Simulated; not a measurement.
## ZrS₂: distorted cells

Method: DFT PBE, scalar-relativistic, plane waves, PAW.

Plane waves to 420 eV, a k mesh through Γ of 9×9×6 on the computed 3-atom cell and Gaussian smearing (0.02 eV); no spin polarisation.

Reference cell:

```yaml
crystal:
  lattice:
    - [3.63000, 0.00000, 0.00000]
    - [-1.81500, 3.14367, 0.00000]
    - [0.00000, 0.00000, 5.85000]
  atoms:
    - { symbol: Zr, position: [0.00000, 0.00000, 0.00000] }
    - { symbol: S, position: [0.33333, 0.66667, 0.24920] }
    - { symbol: S, position: [0.66667, 0.33333, 0.75080] }
```

Each variant moves atoms of this cell by the vectors given, if any (Å), and then applies a symmetric strain (tensor components, Cartesian axes). The reference cell isn't relaxed at this level. Energies are per atom at zero smearing, counted from the lowest variant. Pressure is positive in compression.

1. strain (xx yy zz yz xz xy, %) -1.86 -1.86 -4.87 0.00 0.00 0.00; moves: S2 (0.000, 0.000, -0.073); S3 (0.000, 0.000, 0.073)
2. no strain; moves: Zr1 (0.000, 0.000, 0.150)
3. strain (xx yy zz yz xz xy, %) -1.86 -1.86 4.14 0.00 0.00 0.00; moves: S2 (0.000, 0.000, -0.184); S3 (0.000, 0.000, 0.184)
4. no strain; moves: S3 (0.015, 0.042, -0.009)
5. no strain; moves: Zr1 (0.059, 0.076, -0.115)
6. no strain; moves: Zr1 (-0.041, -0.018, -0.006)

(1) Order the variants by energy, lowest first.

(2) Order them by pressure, highest first.

 Each cell of ZrS2 holds layers, and where no dispersion correction was added their binding is poorly described.

Answers

(1) 6 (0.0 meV/atom), 4 (0.1 meV/atom), 5 (38.2 meV/atom), 2 (54.0 meV/atom), 3 (144.5 meV/atom), 1 (175.8 meV/atom). Neighbours within 1 meV/atom are level.

(2) 1 (18.77 GPa), 3 (15.97 GPa), 5 (3.71 GPa), 2 (3.63 GPa), 6 (3.08 GPa), 4 (2.81 GPa).

Run times: 6 timed runs behind this (PBE single point; inputs of 3 atoms) took 9.8 to 55 s of wall time each (median 32 s), on one thread (processor not recorded). Launch command: `dft run input.yaml --threads 1 --pin off --max-ram 1331MiB --backend cpu --events-out ev --progress --plain --runs-dir out`. The program was a development build.
